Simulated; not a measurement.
# Point defect: As on a Te site in CdTe

The calculation used DFT PBE, scalar-relativistic, plane waves, PAW. (420 eV cutoff, 2×2×2 k-mesh, shifted by half a step, Gaussian smearing of 0.01 eV, collinear spin in charge 0 alone)

Host crystal, relaxed:

```
Cd Te
1.0
     0.00000    3.30963    3.30963
     3.30963    0.00000    3.30963
     3.30963    3.30963    0.00000
Cd Te
1 1
Direct
  0.00000 0.00000 0.00000
  0.75000 0.75000 0.75000
```

Supercell of 32 atoms, rows in host cell vectors: 1 1 -3; -3 1 1; 1 1 1. Atoms relax at the host's cell from a start displaced at random by 0.06 Å near the defect, so other minima may exist. The cell is small, so energies carry finite-size errors of tenths of an eV. The host's Kohn–Sham gap is 0.58 eV. Atoms are taken from and returned to the elements' standard states. Charged cells are corrected for image charges with the computed static dielectric tensor (mean 12.6) and aligned with the host's potential at far atoms (alignment terms reach 0.08 eV; the program doubts the alignment in some charges, where it is up to 0.08 eV). No band-filling term is added, and the Fermi level counts from the host's valence band top.

Spin-orbit coupling is left out, which matters for the bands and energies of heavy elements.

Defect: As on a Te site set at (0.750, 0.750, 0.750) of the host cell. Before relaxation its nearest neighbours are 4 Cd at 2.87 Å.

```json
{"charge": "0", "E_f at the valence band top (eV)": "1.68", "over the neutral state (eV)": "0.00", "moment (μB)": "1.00", "largest move (Å)": "0.22", "atoms near the site": "1 Cd at 2.65 Å, 3 Cd at 2.66 Å"}
{"charge": "-1", "E_f at the valence band top (eV)": "1.63", "over the neutral state (eV)": "-0.06", "moment (μB)": "0.00", "largest move (Å)": "0.25", "atoms near the site": "4 Cd at 2.62 Å"}
```

Among the charges computed the stable one is -1 at the valence band top and stays so across the gap. In charge 0 the extra carrier would gain by moving to a band edge of the host, so it isn't bound in the gap. In charge 0 the cell has partly filled bands: a level of the defect may be part filled, the carrier may sit in the host's bands, or levels may cross between the k points, so transitions that involve it are doubtful.

Cost: 3 runs of about 96 core-minutes in all, on Intel Xeon Processor @ 2.70GHz (shared hosts).